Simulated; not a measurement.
Crystal: BaIrO3.

```
Ir Ba O
1.0
     4.10090    0.00000    0.00000
     0.00000    4.10090    0.00000
     0.00000    0.00000    4.10090
Ir Ba O
1 1 3
Direct
  0.00000 0.00000 0.00000
  0.50000 0.50000 0.50000
  0.00000 0.00000 0.50000
  0.00000 0.50000 0.00000
  0.50000 0.00000 0.00000
```

Measurements of this composition are mostly on another form, of space group No. 12.

```yaml
Program: an electronic-structure code
Task: single point
Functional: PBE
Potentials_or_basis: built-in PAW
Cutoff: "420 eV (not typed: the program's choice for these potentials)"
k_mesh: 7 × 7 × 7
Occupations: fermi-dirac, width 0.05 eV
Spin: no spin polarisation
```

On this cell: pressure -4.7 GPa; largest force zero by symmetry; band gap on the k mesh none (metal or under the smearing width).

The same run follows on a disturbed copy (atoms moved at random, drawn with an rms of 0.05 Å):

```
CELL_PARAMETERS angstrom
4.10090 0.00000 0.00000
0.00000 4.10090 0.00000
0.00000 0.00000 4.10090
ATOMIC_POSITIONS crystal
Ir 0.99261 0.00573 0.00565
Ba 0.49135 0.50516 0.49894
O 0.00225 0.00587 0.49110
O 0.99112 0.51490 0.00414
O 0.50011 0.99252 0.00541
```

**Question.** What changes?

**Answer.** The energy (extrapolated to zero smearing) moves by +6.8 meV/atom; pressure -4.2 GPa; largest force 0.653 eV/Å; band gap on the k mesh none (metal or under the smearing width).

Forces on the atoms (eV/Å):
```
Ir   0.154  0.339 -0.504
Ba   0.032  0.006  0.081
O    0.048  0.086  0.646
O    0.044 -0.510 -0.112
O   -0.278  0.079 -0.111
```

Stress tensor (GPa, compression positive):
```
-4.26 -0.05  0.03
-0.05 -4.29  0.04
 0.03  0.04 -3.99
```

Caveats: an odd number of electrons without spin polarisation forces a metal; a magnetic or distorted state may lie lower.

Of two timed runs behind this (PBE single point; inputs of 5 atoms), the shorter took 1.6 s of wall time and the longer 14 s, on 2 threads of Intel Xeon at 2.7 GHz. Launch command: `dft run input.yaml --threads 2 --pin off --max-ram 5120MiB --backend cpu --events-out ev --progress --plain --runs-dir out`. The hosts were shared, so the times are rough. The program was a development build.
